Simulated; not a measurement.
Crystal: EuZn2As2.

```
Eu As Zn
1.0
     4.20701    0.00000    0.00000
    -2.10350    3.64337    0.00000
     0.00000    0.00000    7.08760
Eu As Zn
1 2 2
Cartesian
  0.0000 0.0000 0.0000
  0.0000 2.4289 1.8920
  2.1035 1.2145 5.1956
  0.0000 2.4289 4.4829
  2.1035 1.2145 2.6047
```

The cell is a database's computed one.

* Program: an electronic-structure code
* Task: relaxation of cell and atoms
* Functional: RPBE
* Potentials or basis: built-in PAW
* Cutoff: 420 eV (not typed: the program's choice for these potentials)
* k mesh: 7 × 7 × 4
* Occupations: fermi-dirac, width 0.05 eV
* Spin: collinear spin, ferromagnetic start
* Starting moments: [7.0, 0.0, 0.0, 0.0, 0.0] μB

At the start: volume 21.73 Å³/atom.

Where does the relaxation end?

It ends after 6 steps and the volume is 22.99 Å³/atom (+5.8 %); space group P-3m1 (No. 164, to 0.05 Å); moment 6.96 μB per cell.

The path:
```tsv
step	energy change (eV)	largest force (eV/Å)	volume (Å³)
1	0.0000	0.2194	108.64
2	-0.0648	0.1296	114.67
3	-0.0678	0.0360	114.82
4	-0.0681	0.0150	114.96
5	-0.0681	0.0027	114.95
6	-0.0712	0.0021	114.95
```

Final structure:
```
Eu As Zn
1.0
     4.30765    0.00000    0.00000
    -2.15383    3.73054    0.00000
     0.00000    0.00000    7.15314
Eu As Zn
1 2 2
Cartesian
  0.0000 0.0000 0.0000
  0.0000 2.4870 1.8958
  2.1538 1.2435 5.2573
  0.0000 2.4870 4.5338
  2.1538 1.2435 2.6193
```

Caveat: the plane-wave basis is chosen anew once the cell has moved, so the energies of steps on either side of that aren't comparable; a cell with one magnetic atom can't hold antiferromagnetic order, which such compounds often take; without U or exact exchange the f levels are misplaced, which can close gaps and shift moments and volumes; the PAW data sets come from PBE, with cores solved anew for the run's functional, which leaves a small shift of forces and pressure.

The RPBE cell relaxation behind this (5 atoms in its input) took 83 s on 2 threads of Arm Neoverse V1, with a peak memory of 0.59 GiB. Command: `dft run input.yaml --threads 2 --pin off --max-ram 5632MiB --backend cpu --events-out ev --progress --plain --runs-dir out`. The host was shared, and the program was a development build.
